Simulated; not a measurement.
A crystal relaxed with r2SCAN+rVV10 in a PAW code has space group R3m:H (No. 160) and a = 4.436 Å, c = 11.763 Å.

```
atom  site       x       y       z
  Xx    3a  0.0000  0.0000  0.2323
  Bi    3a  0.6667  0.3333  0.1010
```

With r2SCAN the valence top lies at k = (0.207, 0.238, 0.378) and the conduction bottom at L, 0.04 eV higher; the smallest vertical gap, at T–H₂ (0.20 of the way from T), is 0.40 eV. (With 0.02 eV of smearing so small a gap leaves both edges partly filled, and it could close between the points sampled.) HSE06 gives an indirect gap of 0.06 eV, from k = (0.207, 0.238, 0.378) to L; the least direct gap is 0.48 eV at T–H₂ (0.20 of the way from T). (With 0.02 eV of smearing so small a gap leaves both edges partly filled, and it could close between the points sampled.) Meshes: r2SCAN 8×8×8, HSE06 6×6×6.

Question: Which element is Xx?
A. Sb
B. Ta
C. Nb
D. P

Answer: A. Xx is Sb: a 2-atom cell of BiSb (R3m) from a materials database. Sb is surrounded by 3 Bi at 2.99 Å; Bi is surrounded by 3 Sb at 2.99 Å.

No spin polarisation and no zero-point or thermal motion.

Spin-orbit coupling is left out; in compounds of Pb, Bi, Tl or Hg it can lower a gap by up to about 1 eV, split its edges or invert the bands.

Where an edge lies off the special points, it is a point of the mesh or the k point where a search put PBE's edge or least direct gap, reused for the other functionals, whose own edges may lie a little apart.

Coordinates of k points refer to the reciprocal vectors of the primitive cell of the runs.

Time and hardware: 6 timed runs behind this (inputs of 2 atoms) took 6.3 s to 3.4 min of wall time each (median 14 s), on 2 threads of Arm Neoverse V1. Of these: PBE band structure, 7.2 s; r2SCAN single point, 15 s; r2SCAN+rVV10 relaxation, 52 s; HSE06 single point, 3.4 min. Each time covers all that its run computed. The hosts were shared, so the times are rough. The program was a development build.
